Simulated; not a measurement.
## What DFT gives for Li₃BrO

```yaml
crystal:
  lattice:
    - [4.03025, 0.00000, 0.00000]
    - [0.00000, 4.03025, 0.00000]
    - [0.00000, 0.00000, 4.03025]
  atoms:
    - { symbol: Li, position: [0.50000, 0.00000, 0.00000] }
    - { symbol: Li, position: [0.00000, 0.50000, 0.00000] }
    - { symbol: Li, position: [0.00000, 0.00000, 0.50000] }
    - { symbol: Br, position: [0.50000, 0.50000, 0.50000] }
    - { symbol: O, position: [0.00000, 0.00000, 0.00000] }
```

The numbers come from plane-wave PAW DFT: PBE, no spin polarisation, 420 eV, 6×6×6 Γ-centred k points, fermi-dirac occupations (width 0.1 eV). Nothing was relaxed.

What does the stress say?

The pressure is -1.5 GPa (compression positive), so with the atoms held at these fractions the cell would first shrink.

Is it stable against the elements?

-1.69 eV an atom against the elements' usual phases (free molecules for gases, crystals otherwise, with no correction for O₂ or N₂), so it is bound against them; other compounds may still compete. Relaxing would lower it.

Is there a gap, and of what kind?

The gap is 4.20 eV, indirect (the least direct gap found is 4.37 eV).

What do density and ELF say about some of the short contacts?

Li–O at 2.02 Å: least valence density 0.18 e/Å³ and ELF 0.05 there, a closed-shell (ionic or weak) contact. Br–Li at 2.85 Å: least valence density 0.05 e/Å³ and ELF 0.01 there, a closed-shell (ionic or weak) contact. Both are smooth PAW fields, read partly inside the augmentation spheres.

Which element gives electrons and which takes them?

Bader charges in e: Li +0.88, Br -0.95, O -1.70. In the mean Li gives up most and O takes most.

Origin: a database entry at a rescaled volume.

Run time: the run behind this (5 atoms in its input) took 64 s (wall time) on one thread (processor not recorded). The program was a development build.
